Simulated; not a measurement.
The following input was run with an electronic-structure code.

```yaml
crystal:
  lattice:
    - [3.1437301144, 0.0, 0.0]
    - [-1.5718650572, 2.7225501418, 0.0]
    - [0.0, 0.0, 13.6544661286]
  atoms:
    - { symbol: Ti, position: [0.3333333333, 0.6666666667, 0.0804806746] }
    - { symbol: Ti, position: [0.3333333333, 0.6666666667, 0.4195193254] }
    - { symbol: Ti, position: [0.6666666667, 0.3333333333, 0.5804806746] }
    - { symbol: Ti, position: [0.6666666667, 0.3333333333, 0.9195193254] }
    - { symbol: Sn, position: [0.3333333333, 0.6666666667, 0.75] }
    - { symbol: Sn, position: [0.6666666667, 0.3333333333, 0.25] }
    - { symbol: C, position: [0.0, 0.0, 0.0] }
    - { symbol: C, position: [0.0, 0.0, 0.5] }
basis:
  ecutwfc: 420
kpoints:
  mp_grid: { grid: [12, 12, 4] }
hamiltonian:
  xc: pbe
scf:
  occupations: { method: gaussian, width: 0.1 }
output:
  forces: true
  stress: true
  eigenvalues: true
relax:
  adjacent_minimum: "off"
  f_tol: 0.01
  max_steps: 30
  cell: { stress_tol: 0.1, fix: [volume] }
```

Launched with
```bash
dft run input.yaml --threads 2 --pin off --max-ram 5120MiB --backend cpu --events-out ev --progress --plain --runs-dir out
```

The calculation used DFT PBE, scalar-relativistic, plane waves, PAW.

Abridged output:

```
Pseudopotentials: kind: paw
Pseudopotential: Ti, paw, valence charge 12, recommended cutoff 420 eV (normal)
Pseudopotential: Sn, paw, valence charge 14, recommended cutoff 420 eV (normal)
Pseudopotential: C, paw, valence charge 4, recommended cutoff 420 eV (normal)
Functional definition: PBE
Crystal: 8 atoms, lattice volume = 116.868 Å³
Basis set: ecut = 420 eV, 2253 PW (Γ), exchange–correlation on 48×48×192 points (8 copies of the dense FFT grid, shifted against one another)
Bands: 51, of which v1, the nominal top of the filled ones, is band 42 counted from 1 (41 counted from 0)
Symmetry: 24 space group operations
Space group: P63/mmc (ITA 194), of the structure as read, at distance tolerance 4.9e-5 Å
k-points: 57 of 576
Initial density: superposition of atomic densities (neutral atoms: chi_scale 0, normalization atom), corrected by the library's trained network
Initial wavefunctions: pseudopotential atomic-orbital guess
Functional: x = pbe(κ = 0.804, μ = 0.21951497), c = pbe(β = 0.06672455)
SCF iter   1: F=—  HF=-22554.781127 eV  |F-HF|=—  |Δ(HF+E_count)|=         —  Δρ=3.79e-3  dr2=3.83e-2  ethr=1.77e-3  ⟨swp⟩=6.4  Hψ=11841  notcnv=0
SCF iter   2: F=—  HF=-22554.777303 eV  |F-HF|=—  |Δ(HF+E_count)|=   3.82e-3  Δρ=1.96e-3  dr2=1.48e-2  ethr=4.56e-5  ⟨swp⟩=1.4  Hψ=3403  notcnv=0
SCF iter   3: F=—  HF=-22554.775369 eV  |F-HF|=—  |Δ(HF+E_count)|=   1.93e-3  Δρ=5.19e-4  dr2=1.36e-3  ethr=1.76e-5  ⟨swp⟩=2.0  Hψ=3057  notcnv=0
SCF iter   4: F=—  HF=-22554.775160 eV  |F-HF|=—  |Δ(HF+E_count)|=   2.09e-4  Δρ=2.03e-4  dr2=1.25e-4  ethr=1.62e-6  ⟨swp⟩=2.0  Hψ=3409  notcnv=0
SCF iter   5: F=—  HF=-22554.775135 eV  |F-HF|=—  |Δ(HF+E_count)|=   2.49e-5  Δρ=6.12e-5  dr2=4.53e-6  ethr=1.49e-7  ⟨swp⟩=2.0  Hψ=3533  notcnv=0
SCF iter   6: F=—  HF=-22554.775152 eV  |F-HF|=—  |Δ(HF+E_count)|=   1.76e-5  Δρ=1.43e-5  dr2=2.66e-7  ethr=5.39e-9  ⟨swp⟩=2.0  Hψ=3652  notcnv=0
SCF iter   7: F=-22554.775152 eV  HF=-22554.775152 eV  |F-HF|=1.65e-8  |Δ(HF+E_count)|=   2.52e-8  Δρ=4.41e-6  dr2=2.88e-8  ethr=1.19e-10  ⟨swp⟩=10.4  Hψ=11590  notcnv=0
SCF 1 converged in 7 iterations: F = -22554.775152 eV  dr2 = 2.88e-8
relax step   1: F+E_penalty+E_count = -22554.77515244 eV  Δ(F+E_penalty+E_count) = +0.000e0 eV  max|allowed force component| = 2.661e-1 eV/Å  Δτ_max = 0.0000 Å  P = +4.973 GPa  Ω = 116.868 Å³  fix = [volume]  reactions: volume +4.973 GPa (7 SCF iters, dr2 threshold 1.00e-7 eV, accepted)
Initial density: handed on by an earlier stage of this run
Initial wavefunctions: those handed on with the density
SCF iter   1: F=—  HF=-22554.786929 eV  |F-HF|=—  |Δ(HF+E_count)|=         —  Δρ=2.65e-3  dr2=3.23e-2  ethr=4.00e-5  ⟨swp⟩=1.0  Hψ=10951  notcnv=0
SCF iter   2: F=—  HF=-22554.783475 eV  |F-HF|=—  |Δ(HF+E_count)|=   3.45e-3  Δρ=1.34e-3  dr2=1.25e-2  ethr=3.85e-5  ⟨swp⟩=1.3  Hψ=2946  notcnv=0
SCF iter   3: F=—  HF=-22554.781492 eV  |F-HF|=—  |Δ(HF+E_count)|=   1.98e-3  Δρ=3.79e-4  dr2=8.69e-4  ethr=1.49e-5  ⟨swp⟩=2.0  Hψ=3449  notcnv=0
SCF iter   4: F=—  HF=-22554.781328 eV  |F-HF|=—  |Δ(HF+E_count)|=   1.64e-4  Δρ=1.49e-4  dr2=5.46e-5  ethr=1.03e-6  ⟨swp⟩=2.0  Hψ=3571  notcnv=0
SCF iter   5: F=—  HF=-22554.781293 eV  |F-HF|=—  |Δ(HF+E_count)|=   3.45e-5  Δρ=4.27e-5  dr2=1.76e-6  ethr=6.50e-8  ⟨swp⟩=2.0  Hψ=3787  notcnv=0
SCF iter   6: F=-22554.781293 eV  HF=-22554.781293 eV  |F-HF|=3.48e-8  |Δ(HF+E_count)|=   1.57e-8  Δρ=8.73e-6  dr2=8.77e-8  ethr=9.52e-10  ⟨swp⟩=7.8  Hψ=11666  notcnv=0
SCF 2 converged in 6 iterations: F = -22554.781293 eV  dr2 = 8.77e-8
relax step   2: F+E_penalty+E_count = -22554.78129330 eV  Δ(F+E_penalty+E_count) = -6.141e-3 eV  max|allowed force component| = 5.382e-2 eV/Å  Δτ_max = 0.0146 Å  P = +4.287 GPa  Ω = 116.868 Å³  energy of the carried Pulay correction = +1.389e-16 eV  fix = [volume]  reactions: volume +4.287 GPa (6 SCF iters, dr2 threshold 8.00e-7 eV, accepted)
SCF iter   1: F=—  HF=-22554.781799 eV  |F-HF|=—  |Δ(HF+E_count)|=         —  Δρ=4.14e-4  dr2=9.09e-4  ethr=1.10e-6  ⟨swp⟩=2.1  Hψ=13361  notcnv=0
SCF iter   2: F=—  HF=-22554.781709 eV  |F-HF|=—  |Δ(HF+E_count)|=   9.01e-5  Δρ=2.16e-4  dr2=3.41e-4  ethr=1.08e-6  ⟨swp⟩=1.1  Hψ=2916  notcnv=0
SCF iter   3: F=—  HF=-22554.781649 eV  |F-HF|=—  |Δ(HF+E_count)|=   5.95e-5  Δρ=6.82e-5  dr2=3.21e-5  ethr=4.07e-7  ⟨swp⟩=2.0  Hψ=3223  notcnv=0
SCF iter   4: F=—  HF=-22554.781627 eV  |F-HF|=—  |Δ(HF+E_count)|=   2.26e-5  Δρ=2.38e-5  dr2=1.10e-6  ethr=3.82e-8  ⟨swp⟩=2.0  Hψ=3686  notcnv=0
SCF iter   5: F=-22554.781626 eV  HF=-22554.781626 eV  |F-HF|=2.67e-8  |Δ(HF+E_count)|=   2.27e-7  Δρ=9.40e-6  dr2=7.51e-8  ethr=1.31e-9  ⟨swp⟩=2.0  Hψ=3715  notcnv=0
SCF iter   6: F=-22554.781626 eV  HF=-22554.781626 eV  |F-HF|=2.42e-9  |Δ(HF+E_count)|=   8.28e-9  Δρ=2.11e-6  dr2=5.11e-9  ethr=8.94e-11  ⟨swp⟩=2.5  Hψ=10998  notcnv=0
SCF 3 converged in 6 iterations: F = -22554.781626 eV  dr2 = 5.11e-9
relax step   3: F+E_penalty+E_count = -22554.78162636 eV  Δ(F+E_penalty+E_count) = -3.331e-4 eV  max|allowed force component| = 1.720e-3 eV/Å  Δτ_max = 0.0020 Å  P = +4.388 GPa  Ω = 116.868 Å³  energy of the carried Pulay correction = -5.558e-17 eV  fix = [volume]  reactions: volume +4.388 GPa (6 SCF iters, dr2 threshold 1.81e-7 eV, accepted)
SCF iter   1: F=—  HF=-22554.781712 eV  |F-HF|=—  |Δ(HF+E_count)|=         —  Δρ=9.42e-5  dr2=1.09e-5  ethr=1.22e-8  ⟨swp⟩=3.1  Hψ=13666  notcnv=0
SCF iter   2: F=—  HF=-22554.781691 eV  |F-HF|=—  |Δ(HF+E_count)|=   2.09e-5  Δρ=4.50e-5  dr2=2.59e-6  ethr=1.22e-8  ⟨swp⟩=2.0  Hψ=3587  notcnv=0
SCF iter   3: F=—  HF=-22554.781690 eV  |F-HF|=—  |Δ(HF+E_count)|=   5.67e-7  Δρ=1.17e-5  dr2=2.50e-7  ethr=3.08e-9  ⟨swp⟩=2.0  Hψ=3648  notcnv=0
SCF iter   4: F=-22554.781690 eV  HF=-22554.781690 eV  |F-HF|=1.65e-8  |Δ(HF+E_count)|=   5.54e-8  Δρ=3.67e-6  dr2=2.53e-8  ethr=2.98e-10  ⟨swp⟩=2.0  Hψ=3587  notcnv=0
SCF iter   5: F=-22554.781690 eV  HF=-22554.781690 eV  |F-HF|=8.88e-10  |Δ(HF+E_count)|=   5.67e-9  Δρ=1.13e-6  dr2=1.62e-9  ethr=3.01e-11  ⟨swp⟩=2.2  Hψ=3990  notcnv=0
SCF iter   6: F=-22554.781690 eV  HF=-22554.781690 eV  |F-HF|=5.82e-11  |Δ(HF+E_count)|=  1.75e-10  Δρ=2.58e-7  dr2=6.69e-11  ethr=1.92e-12  ⟨swp⟩=1.0  Hψ=8158  notcnv=0
SCF 4 converged in 6 iterations: F = -22554.781690 eV  dr2 = 6.69e-11
relax step   4: F+E_penalty+E_count = -22554.78169001 eV  Δ(F+E_penalty+E_count) = -6.365e-5 eV  max|allowed force component| = 2.075e-3 eV/Å  Δτ_max = 0.0003 Å  P = +4.399 GPa  Ω = 116.868 Å³  energy of the carried Pulay correction = +1.167e-15 eV  fix = [volume]  reactions: volume +4.399 GPa (6 SCF iters, dr2 threshold 5.99e-8 eV, accepted)
Initial wavefunctions: pseudopotential atomic-orbital guess (no wavefunctions were taken with the density)
SCF iter   1: F=—  HF=-22554.781706 eV  |F-HF|=—  |Δ(HF+E_count)|=         —  Δρ=3.12e-5  dr2=2.37e-8  ethr=3.95e-8  ⟨swp⟩=4.0  Hψ=19336  notcnv=0
SCF iter   2: F=—  HF=-22554.781691 eV  |F-HF|=—  |Δ(HF+E_count)|=   1.45e-5  Δρ=1.59e-5  dr2=6.12e-9  ethr=2.82e-11  ⟨swp⟩=2.7  Hψ=5531  notcnv=0
SCF iter   3: F=-22554.781692 eV  HF=-22554.781692 eV  |F-HF|=7.64e-11  |Δ(HF+E_count)|=   9.55e-7  Δρ=2.73e-7  dr2=3.87e-11  ethr=7.28e-12  ⟨swp⟩=1.0  Hψ=2907  notcnv=0
SCF iter   4: F=-22554.781692 eV  HF=-22554.781692 eV  |F-HF|=0.00e0  |Δ(HF+E_count)|=  9.82e-11  Δρ=8.77e-8  dr2=4.44e-12  ethr=1.00e-12  ⟨swp⟩=1.0  Hψ=2907  notcnv=0
SCF iter   5: F=-22554.781692 eV  HF=-22554.781692 eV  |F-HF|=7.28e-12  |Δ(HF+E_count)|=  3.64e-12  Δρ=4.79e-8  dr2=1.83e-12  ethr=1.00e-12  ⟨swp⟩=1.0  Hψ=2907  notcnv=0
SCF iter   6: F=-22554.781692 eV  HF=-22554.781692 eV  |F-HF|=0.00e0  |Δ(HF+E_count)|=  1.09e-11  Δρ=1.10e-8  dr2=1.80e-13  ethr=1.00e-12  ⟨swp⟩=1.0  Hψ=2907  notcnv=0
SCF iter   7: F=-22554.781692 eV  HF=-22554.781692 eV  |F-HF|=1.09e-11  |Δ(HF+E_count)|=  7.28e-12  Δρ=3.98e-9  dr2=1.16e-14  ethr=1.00e-12  ⟨swp⟩=2.3  Hψ=6550  notcnv=0
SCF 5 converged in 7 iterations: F = -22554.781692 eV  dr2 = 1.16e-14
SCF converged after 7 iterations
Free energy (F): -22554.781692 eV
Harris-Foulkes:  -22554.781692 eV  (|F-HF|=1.09e-11)
Internal energy: -22554.760797 eV  (E = F + TS)
E sigma→0 (E₀):  -22554.771245 eV
Entropy (-TS):   -0.020896 eV (-2.612 meV/atom)
Fermi energy:    14.727041 eV
--- Per-component energies (eV) ---
  E_band       = -585.029076
  E_kinetic    = 1652.758836
  E_local      = -4595.228413  (includes V_loc(G=0)·N_el)
  E_nonlocal   = 17.679804
  E_hartree    = 2279.628080
  E_xc         = -1258.558208
  E_vxc        = -809.614994  (∫ρ·V_xc dr)
  E_paw        = -12662.882250  (= ΣΔE_a)
  E_vpaw       = -1409.881008  (= ΣTr[D̂ρ^β])
  E_aug_tail   = 0.000534  (compensation charges beyond the density's cutoff)
  E_ewald      = -7988.159180
  E_smearing   = -0.020896  (= −TS)
--- Forces (eV/Å), atoms counted from 1 ---
  atom   1  Ti     0.00000000     0.00000000     0.00207885
  atom   2  Ti     0.00000000     0.00000000    -0.00207885
  atom   3  Ti     0.00000000     0.00000000     0.00207885
  atom   4  Ti     0.00000000     0.00000000    -0.00207885
  atom   5  Sn     0.00000000     0.00000000     0.00000000
  atom   6  Sn     0.00000000     0.00000000     0.00000000
  atom   7  C      0.00000000     0.00000000     0.00000000
  atom   8  C      0.00000000     0.00000000     0.00000000
--- Stress (GPa, compression-positive) ---
        4.405452       0.000000       0.000000
        0.000000       4.405452       0.000000
        0.000000       0.000000       4.386245
  P = ⅓ Tr σ = 4.3990 GPa (43.990 kbar)
--- Band table (eV; the first three rows and the last of 57) ---
  k-point 0: bands = ["-42.2130", "-42.2129", "-42.1358", "-42.1357", "-18.7560", "-18.7524", "-18.3753", "-18.3714", "-18.3217", "-18.3217", "-18.3217", "-18.3217", "-18.2599", "-18.2599", "-18.2599", "-18.2599", "-6.9019", "-6.9019", "-6.9019", "-6.9019", "-6.8005", "-6.8002", "-6.6515", "-6.6515", "-6.6515", "-6.6515", "2.8184", "3.3120", "3.6972", "4.4770", "8.6672", "9.8903", "10.8854", "11.8568", "11.8568", "11.8812", "11.8812", "12.1474", "15.0420", "15.0748", "15.0748", "15.0847", "15.0847", "15.2254", "15.9576", "15.9576", "16.0953", "16.0953", "16.9202", "16.9202", "16.9370"]
  k-point 1: bands = ["-42.2130", "-42.2129", "-42.1358", "-42.1358", "-18.7554", "-18.7529", "-18.3748", "-18.3720", "-18.3217", "-18.3217", "-18.3217", "-18.3217", "-18.2599", "-18.2599", "-18.2599", "-18.2599", "-6.9019", "-6.9019", "-6.9019", "-6.9019", "-6.8005", "-6.8003", "-6.6515", "-6.6515", "-6.6515", "-6.6515", "2.8614", "3.1722", "3.8746", "4.3871", "8.7997", "9.6064", "11.1741", "11.8602", "11.8602", "11.8775", "11.8775", "12.0081", "15.0743", "15.0763", "15.0763", "15.0833", "15.0833", "15.2030", "15.9769", "15.9769", "16.0742", "16.0742", "16.9228", "16.9228", "16.9347"]
  k-point 2: bands = ["-42.2129", "-42.2129", "-42.1358", "-42.1358", "-18.7542", "-18.7542", "-18.3734", "-18.3734", "-18.3217", "-18.3217", "-18.3217", "-18.3217", "-18.2599", "-18.2599", "-18.2599", "-18.2599", "-6.9019", "-6.9019", "-6.9019", "-6.9019", "-6.8004", "-6.8004", "-6.6515", "-6.6515", "-6.6515", "-6.6515", "2.9858", "2.9858", "4.1571", "4.1571", "9.1513", "9.1513", "11.6419", "11.6419", "11.8688", "11.8688", "11.8688", "11.8688", "15.0799", "15.0799", "15.0799", "15.0799", "15.1435", "15.1435", "16.0246", "16.0246", "16.0246", "16.0246", "16.9289", "16.9289", "16.9289"]
  k-point 56: bands = ["-42.1355", "-42.1355", "-42.1355", "-42.1355", "-18.6226", "-18.6226", "-18.6224", "-18.6224", "-18.5875", "-18.5875", "-18.4116", "-18.4116", "-18.3637", "-18.3637", "-18.3633", "-18.3633", "-6.7900", "-6.7900", "-6.7820", "-6.7820", "-6.7552", "-6.7552", "-6.7527", "-6.7527", "-6.6140", "-6.6140", "4.7564", "4.7564", "9.1871", "9.1871", "10.5032", "10.5032", "10.7407", "10.7407", "11.1148", "11.1148", "11.8186", "11.8186", "12.1636", "12.1636", "12.8326", "12.8326", "14.6334", "14.6334", "15.4344", "15.4344", "16.5254", "16.5254", "16.5773", "16.5773", "16.8438"]
--- Relaxed structure (4 steps of the walk, 4 accepted, 1 SCFs on fresh bases) ---
  F+E_penalty+E_count = -22554.78169239 eV   max|allowed force component| = 2.079e-3 eV/Å   (the final SCF, on the basis selected at the relaxed cell)
  cell:  # Å, volume = 116.8681 Å³
    - [3.14470203, 0.0, 0.0]
    - [-1.57235101, 2.72339184, 0.0]
    - [0.0, 0.0, 13.64602720]
  atoms:
    - { symbol: Ti, position: [0.33333333, 0.66666666, 0.08137825] }
    - { symbol: Ti, position: [0.33333333, 0.66666666, 0.41862174] }
    - { symbol: Ti, position: [0.66666666, 0.33333333, 0.58137825] }
    - { symbol: Ti, position: [0.66666666, 0.33333333, 0.91862174] }
    - { symbol: Sn, position: [0.33333333, 0.66666666, 0.75] }
    - { symbol: Sn, position: [0.66666666, 0.33333333, 0.25] }
    - { symbol: C, position: [0.0, 0.0, 0.0] }
    - { symbol: C, position: [0.0, 0.0, 0.5] }
```

The relaxation met its thresholds.

Time: 55 s on 2 threads of Arm Neoverse V1, with other jobs on the host, peak memory 0.6 GiB.